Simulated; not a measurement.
# Zn2SeS (P-4m2): a series of runs

One crystal, Zn2SeS, is run at these levels: PBEsol, PBEsol+D3(BJ), PBEsol+D3(BJ)-ATM, PBEsol+D4; tasks: relaxation of cell and atoms.

Program: an electronic-structure code. These are calculated values, not measurements. Logs are shortened: lines on timing, memory, paths and dates and some standing lists are left out, and cuts for length are marked.

## 1. Starting point

It takes space group P-4m2 (No. 115, tetragonal). Conventional cell: a = 3.909 Å, b = 3.909 Å, c = 5.522 Å, α = 90.00°, β = 90.00°, γ = 90.00°. Se (site symmetry -4m2) has 4 Zn at 2.44 Å as nearest neighbours. Zn (site symmetry 2mm) has 2 S at 2.35 Å and 2 Se at 2.44 Å as nearest neighbours. S (site symmetry -4m2) is surrounded by 4 Zn at 2.35 Å.

The cell comes from a database or a generator and needn't be the stable form of this composition.

## 2. Relaxation of cell and atoms, PBEsol

input.yaml reads:

```yaml
crystal:
  lattice:
    - [3.90928706, 0.0, 0.0]
    - [0.0, 3.90928706, 0.0]
    - [0.0, 0.0, 5.52211514]
  atoms:
    - { symbol: Se, position: [0.0, 0.0, 0.5] }
    - { symbol: Zn, position: [0.0, 0.5, 0.23693637] }
    - { symbol: Zn, position: [0.5, 0.0, 0.76306363] }
    - { symbol: S, position: [0.5, 0.5, 0.0] }
hamiltonian:
  xc: pbesol
  pseudopotentials: { kind: paw }
kpoints:
  mp_grid: { grid: [7, 7, 5] }
scf:
  occupations: { method: fermi_dirac, width: 0.05 }
output:
  forces: true
  stress: true
  eigenvalues: true
  write_density: true
  write_potential: true
  elf: true
  volumetric_format: npy
relax:
  f_tol: 0.01
  max_steps: 40
  cell: { stress_tol: 0.05 }
```

Potentials or basis: built-in PAW.

Started as:

```
$ dft run input.yaml --threads 2 --pin off --max-ram 5632MiB --backend cpu --events-out ev --progress --plain --runs-dir out
```

The log of the run:

```text
Warning: RAYON_NUM_THREADS=2 ignored (pool sized by the plan → 2); use --threads N
Engine: dft, x86_64-unknown-linux-gnu
Pseudopotentials: kind: paw
Pseudopotential: Se, paw, valence charge 16, recommended cutoff 420 eV (normal), Se.paw
Pseudopotential: Zn, paw, valence charge 12, recommended cutoff 420 eV (normal), Zn.paw
Pseudopotential: S, paw, valence charge 6, recommended cutoff 420 eV (normal), S.paw
Functional definition: PBEsol
  exchange = pbesol_x
  correlation = pbesol_c
Crystal: 4 atoms, lattice volume = 84.392 Å³
Basis set: ecut = 420 eV, 1675 PW (Γ), exchange–correlation on 54×54×80 points (8 copies of the dense FFT grid, shifted against one another)
Bands: 28, of which v1, the nominal top of the filled ones, is band 23 counted from 1 (22 counted from 0)
Symmetry: 8 space group operations
Space group: P-4m2 (ITA 115), of the structure as read, at distance tolerance 4.4e-5 Å
k-points: 30 of 245 (time reversal used)
Non-local potential: Se, projectors of the file, l = 0: 2, l = 1: 2, l = 2: 3, l = 3: 1
Non-local potential: Zn, projectors of the file, l = 0: 2, l = 1: 2, l = 2: 3, l = 3: 1
Non-local potential: S, projectors of the file, l = 0: 2, l = 1: 2, l = 2: 2
PAW form: soft (Blöchl's): semilocal exchange-correlation on the pseudo side does not see the compensation charge
PAW frozen core: Se, regenerated for the run's functional, and the local potential with it (the file was generated under x = pbe(κ = 0.804, μ = 0.2195149727645171), c = pbe(β = 0.06672455060314922))
PAW frozen core: Zn, regenerated for the run's functional, and the local potential with it (the file was generated under x = pbe(κ = 0.804, μ = 0.2195149727645171), c = pbe(β = 0.06672455060314922))
PAW frozen core: S, regenerated for the run's functional, and the local potential with it (the file was generated under x = pbe(κ = 0.804, μ = 0.2195149727645171), c = pbe(β = 0.06672455060314922))
PAW one-centre angular grid: Se, 590 points (default); XC on 64 Gauss nodes
PAW one-centre angular grid: Zn, 590 points (default); XC on 64 Gauss nodes
PAW one-centre angular grid: S, 110 points (default); XC on 64 Gauss nodes
Initial density: superposition of atomic densities (neutral atoms: chi_scale 0, normalization atom), corrected by the library's trained network
Initial wavefunctions: pseudopotential atomic-orbital guess
Functional: x = pbesol(κ = 0.804, μ = 0.12345679012345678), c = pbesol(β = 0.046)
SCF iter   1: F=—  HF=-12873.857464 eV  |F-HF|=—  |Δ(HF+E_count)|=         —  Δρ=4.76e-3  dr2=2.23e-2  ethr=1.77e-3  ⟨swp⟩=5.9  Hψ=3851  notcnv=0
preconditioner: auto → Resta (q_TF=auto, 2.466 Å⁻¹)  ε∞=6.0  [insulator: Δε(μ)=1.456 eV  Ē_g=10.838 eV  σ=0.050 eV  W_gap=1.00  n_scr=20 (ndim 8)  ℏωp=24.3 eV  f_vac=0.070  D(μ)=0.00/eV (n_scr^D=0)  ε∞_Penn≈6.0]
SCF iter   2: F=—  HF=-12873.851111 eV  |F-HF|=—  |Δ(HF+E_count)|=   6.35e-3  Δρ=1.74e-3  dr2=4.71e-3  ethr=4.86e-5  ⟨swp⟩=2.0  Hψ=1637  notcnv=0  defer=6
SCF iter   3: F=—  HF=-12873.850274 eV  |F-HF|=—  |Δ(HF+E_count)|=   8.37e-4  Δρ=1.34e-3  dr2=1.11e-3  ethr=1.02e-5  ⟨swp⟩=2.0  Hψ=1323  notcnv=0  defer=6
SCF iter   4: F=—  HF=-12873.849907 eV  |F-HF|=—  |Δ(HF+E_count)|=   3.67e-4  Δρ=3.89e-4  dr2=1.47e-4  ethr=2.42e-6  ⟨swp⟩=2.0  Hψ=1213  notcnv=0  defer=6
SCF iter   5: F=—  HF=-12873.849968 eV  |F-HF|=—  |Δ(HF+E_count)|=   6.06e-5  Δρ=1.04e-4  dr2=1.46e-5  ethr=3.21e-7  ⟨swp⟩=2.9  Hψ=1350  notcnv=0  defer=6
SCF iter   6: F=—  HF=-12873.849953 eV  |F-HF|=—  |Δ(HF+E_count)|=   1.46e-5  Δρ=3.92e-5  dr2=1.32e-6  ethr=3.18e-8  ⟨swp⟩=2.0  Hψ=1353  notcnv=0  defer=6
SCF iter   7: F=—  HF=-12873.849955 eV  |F-HF|=—  |Δ(HF+E_count)|=   1.57e-6  Δρ=1.01e-5  dr2=1.13e-7  ethr=2.87e-9  ⟨swp⟩=2.0  Hψ=1501  notcnv=0  defer=6
SCF iter   8: F=-12873.849955 eV  HF=-12873.849955 eV  |F-HF|=6.03e-9  |Δ(HF+E_count)|=   8.96e-8  Δρ=4.66e-6  dr2=1.55e-8  ethr=2.17e-10  ⟨swp⟩=12.6  Hψ=7240  notcnv=0
SCF 1 converged in 8 iterations: F = -12873.849955 eV  dr2 = 1.55e-8
relax step   1: F+E_penalty+E_count = -12873.84995471 eV  Δ(F+E_penalty+E_count) = +0.000e0 eV  max|allowed force component| = 5.686e-3 eV/Å  Δτ_max = 0.0000 Å  P = -1.198 GPa  Ω = 84.392 Å³  (8 SCF iters, dr2 threshold 1.00e-7 eV, accepted)
Crystal: 4 atoms, lattice volume = 83.405 Å³
Basis set: ecut = 420 eV, 1659 PW (Γ), exchange–correlation on 54×54×80 points (8 copies of the dense FFT grid, shifted against one another)
Initial density: handed on by an earlier stage of this run
Initial wavefunctions: those handed on with the density
iter 1 solved again at ethr=5.21e-7 eV; its pass at ethr=3.10e-3 eV (dr2=2.40e-4 eV) is discarded
SCF iter   1: F=—  HF=-12873.855269 eV  |F-HF|=—  |Δ(HF+E_count)|=         —  Δρ=4.82e-4  dr2=2.04e-4  ethr=5.21e-7  ⟨swp⟩=2.6  Hψ=4113  notcnv=0
preconditioner: auto → Resta (q_TF=auto, 2.471 Å⁻¹)  ε∞=6.0  [insulator: Δε(μ)=1.534 eV  Ē_g=10.922 eV  σ=0.050 eV  W_gap=1.00  n_scr=20 (ndim 8)  ℏωp=24.4 eV  f_vac=0.053  D(μ)=0.00/eV (n_scr^D=0)  ε∞_Penn≈6.0]
SCF iter   2: F=—  HF=-12873.855209 eV  |F-HF|=—  |Δ(HF+E_count)|=   5.99e-5  Δρ=2.72e-4  dr2=6.75e-5  ethr=4.43e-7  ⟨swp⟩=1.6  Hψ=865  notcnv=0
SCF iter   3: F=—  HF=-12873.855201 eV  |F-HF|=—  |Δ(HF+E_count)|=   8.33e-6  Δρ=8.18e-5  dr2=5.34e-6  ethr=1.47e-7  ⟨swp⟩=2.8  Hψ=1307  notcnv=0
SCF iter   4: F=—  HF=-12873.855203 eV  |F-HF|=—  |Δ(HF+E_count)|=   1.87e-6  Δρ=6.64e-5  dr2=2.56e-6  ethr=1.16e-8  ⟨swp⟩=2.0  Hψ=1329  notcnv=0
SCF iter   5: F=-12873.855202 eV  HF=-12873.855202 eV  |F-HF|=2.47e-7  |Δ(HF+E_count)|=   8.39e-7  Δρ=1.62e-5  dr2=2.32e-7  ethr=8.70e-10  ⟨swp⟩=6.5  Hψ=5799  notcnv=0
SCF 2 converged in 5 iterations: F = -12873.855202 eV  dr2 = 2.32e-7
relax step   2: F+E_penalty+E_count = -12873.85520214 eV  Δ(F+E_penalty+E_count) = -5.247e-3 eV  max|allowed force component| = 2.356e-2 eV/Å  Δτ_max = 0.0012 Å  P = -0.395 GPa  Ω = 83.405 Å³  energy of the carried Pulay correction = +3.457e-4 eV  (5 SCF iters, dr2 threshold 4.00e-7 eV, accepted)
Crystal: 4 atoms, lattice volume = 82.921 Å³
iter 1 solved again at ethr=1.49e-7 eV; its pass at ethr=3.10e-3 eV (dr2=6.87e-5 eV) is discarded
SCF iter   1: F=—  HF=-12873.856058 eV  |F-HF|=—  |Δ(HF+E_count)|=         —  Δρ=3.30e-4  dr2=5.98e-5  ethr=1.49e-7  ⟨swp⟩=2.5  Hψ=4098  notcnv=0
preconditioner: auto → Resta (q_TF=auto, 2.473 Å⁻¹)  ε∞=6.0  [insulator: Δε(μ)=1.554 eV  Ē_g=10.947 eV  σ=0.050 eV  W_gap=1.00  n_scr=20 (ndim 8)  ℏωp=24.5 eV  f_vac=0.052  D(μ)=0.00/eV (n_scr^D=0)  ε∞_Penn≈6.0]
SCF iter   2: F=—  HF=-12873.856021 eV  |F-HF|=—  |Δ(HF+E_count)|=   3.70e-5  Δρ=1.73e-4  dr2=2.05e-5  ethr=1.30e-7  ⟨swp⟩=1.0  Hψ=856  notcnv=0
SCF iter   3: F=—  HF=-12873.856020 eV  |F-HF|=—  |Δ(HF+E_count)|=   1.35e-6  Δρ=6.55e-5  dr2=2.58e-6  ethr=4.45e-8  ⟨swp⟩=2.0  Hψ=1284  notcnv=0
SCF iter   4: F=—  HF=-12873.856020 eV  |F-HF|=—  |Δ(HF+E_count)|=   1.33e-7  Δρ=3.13e-5  dr2=8.96e-7  ethr=5.62e-9  ⟨swp⟩=2.0  Hψ=1320  notcnv=0
SCF iter   5: F=-12873.856020 eV  HF=-12873.856020 eV  |F-HF|=7.94e-9  |Δ(HF+E_count)|=   2.65e-8  Δρ=1.06e-5  dr2=1.40e-7  ethr=8.70e-10  ⟨swp⟩=9.2  Hψ=6272  notcnv=0
SCF 3 converged in 5 iterations: F = -12873.856020 eV  dr2 = 1.40e-7
relax step   3: F+E_penalty+E_count = -12873.85601994 eV  Δ(F+E_penalty+E_count) = -8.178e-4 eV  max|allowed force component| = 1.012e-3 eV/Å  Δτ_max = 0.0026 Å  P = +0.012 GPa  Ω = 82.921 Å³  energy of the carried Pulay correction = +5.167e-4 eV  (5 SCF iters, dr2 threshold 4.00e-7 eV, accepted)
Initial wavefunctions: pseudopotential atomic-orbital guess (no wavefunctions were taken with the density)
iter 1 solved again at ethr=7.85e-8 eV; its pass at ethr=3.10e-3 eV (dr2=3.61e-5 eV) is discarded
SCF iter   1: F=—  HF=-12873.855524 eV  |F-HF|=—  |Δ(HF+E_count)|=         —  Δρ=2.29e-5  dr2=1.78e-7  ethr=7.85e-8  ⟨swp⟩=3.0  Hψ=6184  notcnv=0
preconditioner: auto → Resta (q_TF=auto, 2.473 Å⁻¹)  ε∞=6.0  [insulator: Δε(μ)=1.554 eV  Ē_g=10.947 eV  σ=0.050 eV  W_gap=1.00  n_scr=20 (ndim 8)  ℏωp=24.5 eV  f_vac=0.053  D(μ)=0.00/eV (n_scr^D=0)  ε∞_Penn≈6.0]
SCF iter   2: F=—  HF=-12873.855500 eV  |F-HF|=—  |Δ(HF+E_count)|=   2.40e-5  Δρ=3.98e-5  dr2=6.30e-7  ethr=3.87e-10  ⟨swp⟩=2.0  Hψ=1544  notcnv=0
SCF iter   3: F=—  HF=-12873.855500 eV  |F-HF|=—  |Δ(HF+E_count)|=  2.76e-10  Δρ=8.40e-6  dr2=3.56e-8  ethr=3.87e-10  ⟨swp⟩=2.0  Hψ=1320  notcnv=0
SCF iter   4: F=—  HF=-12873.855500 eV  |F-HF|=—  |Δ(HF+E_count)|=   1.52e-8  Δρ=2.02e-6  dr2=4.38e-9  ethr=7.74e-11  ⟨swp⟩=2.0  Hψ=1320  notcnv=0
SCF iter   5: F=—  HF=-12873.855500 eV  |F-HF|=—  |Δ(HF+E_count)|=   6.15e-9  Δρ=1.23e-6  dr2=1.76e-9  ethr=9.53e-12  ⟨swp⟩=2.0  Hψ=1531  notcnv=0
SCF iter   6: F=—  HF=-12873.855500 eV  |F-HF|=—  |Δ(HF+E_count)|=   1.47e-9  Δρ=4.35e-7  dr2=2.06e-10  ethr=3.83e-12  ⟨swp⟩=2.0  Hψ=1527  notcnv=0
SCF iter   7: F=-12873.855500 eV  HF=-12873.855500 eV  |F-HF|=3.64e-12  |Δ(HF+E_count)|=  2.51e-10  Δρ=7.00e-8  dr2=3.34e-12  ethr=1.00e-12  ⟨swp⟩=4.8  Hψ=4391  notcnv=0
SCF 4 converged in 7 iterations: F = -12873.855500 eV  dr2 = 3.34e-12
relax step   4: F+E_penalty+E_count = -12873.85550016 eV  Δ(F+E_penalty+E_count) = +5.198e-4 eV  max|allowed force component| = 9.178e-4 eV/Å  Δτ_max = 0.0000 Å  P = +0.012 GPa  Ω = 82.921 Å³  stress off target by 1.23e-2 GPa  SCF on the basis re-selected at this cell (its energy is not comparable with the rows above)  (7 SCF iters)
basis re-selected at this cell: Δ(F+E_penalty+E_count) = +5.198e-4 eV, ΔP = -0.001 GPa vs the last step (what re-selecting the basis moved, of the pressure what is left beyond the Pulay correction that the steps carried, after the strain that the cell walked since its last selection, with what the two solves' SCF thresholds leave and, on support functions, any second-order correction that the steps lacked; it is no measure of the basis error at this ecutwfc). This SCF's stress stands 1.23e-2 GPa from its target on what of the cell is left free (relax.cell.stress_tol is 5.00e-2 GPa) and its largest allowed force component is 9.18e-4 eV/Å (relax.f_tol is 1.00e-2 eV/Å): within both
SCF converged after 7 iterations
Free energy (F): -12873.855500 eV
Harris-Foulkes:  -12873.855500 eV  (|F-HF|=3.64e-12)
Internal energy: -12873.855500 eV  (E = F + TS)
E sigma→0 (E₀):  -12873.855500 eV
Fermi energy:    7.381834 eV
--- Per-component energies (eV) ---
  E_band       = -373.160483
  E_kinetic    = 489.018566
  E_local      = -6549.152929  (includes V_loc(G=0)·N_el)
  E_nonlocal   = 666.384336
  E_hartree    = 2945.380363
  E_xc         = -471.291397
  E_vxc        = -291.160079  (∫ρ·V_xc dr)
  E_paw        = -6033.681648  (= ΣΔE_a)
  E_vpaw       = -579.009832  (= ΣTr[D̂ρ^β])
  E_aug_tail   = -0.001267  (compensation charges beyond the density's cutoff)
  E_ewald      = -3923.176634
  E_core_change = 2.665110  (= ΣΔE_core)
  E_smearing   = -0.000000  (= −TS)
  E_closure    = 0.000000  (closes the sum)
  Σ components = -12873.855500   (vs F -12873.855500, Δ=0.00e0)
--- Forces (eV/Å), atoms counted from 1 ---
  atom   1  Se    -0.00000000    -0.00000000     0.00000000
  atom   2  Zn     0.00000000     0.00000000    -0.00091780
  atom   3  Zn     0.00000000     0.00000000     0.00091780
  atom   4  S     -0.00000000    -0.00000000     0.00000000
  max |Σ_I F_I| component: 1.54e-16 eV/Å
--- Stress (GPa, compression-positive) ---
        0.011116       0.000000       0.000000
        0.000000       0.011116       0.000000
        0.000000       0.000000       0.012322
  P = ⅓ Tr σ = 0.0115 GPa (0.115 kbar)
--- Band table (eV; the first three rows and the last of 30) ---
  k-point 0: bands = ["-40.2200", "-40.2200", "-40.2187", "-40.2083", "-40.2031", "-6.8509", "-5.6324", "-0.0888", "-0.0452", "-0.0452", "-0.0052", "0.2783", "0.2783", "0.4147", "0.4147", "0.4830", "0.6261", "1.7288", "4.1634", "4.1634", "6.5070", "6.5725", "6.5725", "8.1267", "9.5448", "10.1479", "12.5264", "12.5264"]
  k-point 1: bands = ["-40.2200", "-40.2200", "-40.2187", "-40.2083", "-40.2031", "-6.7520", "-5.7709", "-0.0958", "-0.0238", "-0.0238", "-0.0195", "0.2416", "0.2416", "0.4019", "0.4203", "0.4774", "0.4963", "2.1893", "4.3311", "4.3311", "5.6076", "6.2904", "6.2904", "9.0774", "9.7659", "10.3295", "12.0397", "12.9656"]
  k-point 2: bands = ["-40.2200", "-40.2200", "-40.2187", "-40.2083", "-40.2031", "-6.4789", "-6.1068", "-0.1078", "-0.0472", "0.0308", "0.0308", "0.1628", "0.1628", "0.3657", "0.4112", "0.4331", "0.4646", "3.1575", "4.3336", "4.7421", "4.7421", "5.7153", "5.7153", "10.0871", "10.5557", "10.6224", "11.1924", "14.0642"]
  k-point 29: bands = ["-40.2201", "-40.2201", "-40.2185", "-40.2076", "-40.2033", "-5.6887", "-5.6278", "0.0548", "0.0582", "0.1762", "0.2293", "0.3295", "0.3497", "0.4146", "0.4224", "0.6944", "0.7559", "1.7114", "1.8073", "3.2918", "3.5828", "4.1387", "4.2930", "11.0739", "11.6202", "11.9639", "12.4593", "13.6086"]
--- Relaxed structure (3 steps of the walk, 3 accepted, 1 SCFs on fresh bases) ---
  F+E_penalty+E_count = -12873.85550016 eV   max|allowed force component| = 9.178e-4 eV/Å   (the final SCF, on the basis selected at the relaxed cell)
  cell:  # Å, volume = 82.9209 Å³
    - [3.8854252017415445, 0.0, 3.432952934863685e-33]
    - [0.0, 3.8854252017415445, 0.0]
    - [4.849263071645138e-33, 0.0, 5.492711566382795]
  atoms:
    - { symbol: Se, position: [-6.158187908779573e-34, 0.0, 0.5] }
    - { symbol: Zn, position: [1.2316375817559146e-33, 0.5, 0.2366906575333514] }
    - { symbol: Zn, position: [0.5, 0.0, 0.7633093424666486] }
    - { symbol: S, position: [0.5, 0.5, -1.9633820465494754e-20] }
```

Run time: 5.5 s. Hardware: 2 threads of AMD EPYC 9R45 (Zen 5), shared host; peak memory 0.46 GiB.

Results:

- Free energy: -12873.8555 eV
- Relaxed volume: 20.73 Å³/atom
- Relaxed cell: a = 3.885 Å, b = 3.885 Å, c = 5.493 Å, α = 90.00°, β = 90.00°, γ = 90.00°
- Space group after relaxing (to 0.05 Å): P-4m2 (No. 115)
- Energy gained by relaxing: 1.4 meV/atom
- Ionic steps: 4
- Pressure after relaxing: 0.0 GPa
- Band gap on the k mesh: 1.55 eV, direct

Step by step:
```csv
step,energy change (eV),largest force (eV/Å),volume (Å³)
1,0.0000,0.0057,84.39
2,-0.0052,0.0236,83.40
3,-0.0061,0.0010,82.92
4,-0.0055,0.0009,82.92
```

Final structure:
```xyz
4
Lattice="3.8854 0.0000 0.0000 0.0000 3.8854 0.0000 0.0000 0.0000 5.4927" Properties=species:S:1:pos:R:3 pbc="T T T"
Se    0.0000    0.0000    2.7464
Zn    0.0000    1.9427    1.3001
Zn    1.9427    0.0000    4.1926
S     1.9427    1.9427    0.0000
```

Caveat: odd divisions of the mesh miss points on the zone boundary, where band edges often lie, so the gap on the mesh can be too wide; the plane-wave basis is chosen anew once the cell has moved, so the energies of steps on either side of that aren't comparable; the PAW data sets come from PBE, with cores solved anew for the run's functional, which leaves a small shift of forces and pressure.

## 3. Relaxation of cell and atoms, PBEsol+D3(BJ)

input.yaml: that of step 2 with these lines changed.

```diff
@@ -13,2 +13,3 @@
   pseudopotentials: { kind: paw }
+  dispersion: d3bj
 kpoints:
@@ -21,6 +22,2 @@
   eigenvalues: true
-  write_density: true
-  write_potential: true
-  elf: true
-  volumetric_format: npy
 relax:
```

Potentials or basis: built-in PAW.

Started as:

```
$ dft run input.yaml --threads 2 --pin off --max-ram 5632MiB --backend cpu --events-out ev --progress --plain --runs-dir out
```

Wall time 6.3 s (2 threads of AMD EPYC 9R45 (Zen 5), shared host); peak memory 0.45 GiB.

It converged, with:

| Property | Result |
| --- | --- |
| Free energy | -12874.9858 eV |
| Relaxed volume | 20.13 Å³/atom |
| Relaxed cell | a = 3.848 Å, b = 3.848 Å, c = 5.439 Å, α = 90.00°, β = 90.00°, γ = 90.00° |
| Space group after relaxing (to 0.05 Å) | P-4m2 (No. 115) |
| Energy gained by relaxing | 10.2 meV/atom |
| Ionic steps | 5 |
| Pressure after relaxing | 0.0 GPa |
| Band gap on the k mesh | 1.67 eV, direct |

Step by step:
```tsv
step	energy change (eV)	largest force (eV/Å)	volume (Å³)
1	0.0000	0.0054	84.39
2	-0.0372	0.0629	81.73
3	-0.0422	0.0002	80.43
4	-0.0422	0.0001	80.54
5	-0.0408	0.0001	80.54
```

Final structure:
```
Se Zn S
1.0
     3.84805    0.00000    0.00000
     0.00000    3.84805    0.00000
     0.00000    0.00000    5.43883
Se Zn S
1 2 1
Direct
  0.00000 0.00000 0.50000
  0.00000 0.50000 0.23640
  0.50000 0.00000 0.76360
  0.50000 0.50000 0.00000
```

Levels at points of the mesh, in eV from the valence-band top:
```
           k point  band 20  band 21  band 22  band 23  band 24  band 25  band 26  band 27
(0.00, 0.00, 0.00)    -2.52    -0.07     0.00     0.00     1.67     2.91     3.56     5.93
```

Caveat: odd divisions of the mesh miss points on the zone boundary, where band edges often lie, so the gap on the mesh can be too wide; the plane-wave basis is chosen anew once the cell has moved, so the energies of steps on either side of that aren't comparable; the PAW data sets come from PBE, with cores solved anew for the run's functional, which leaves a small shift of forces and pressure.

(Part 1 of 3 ends here.)
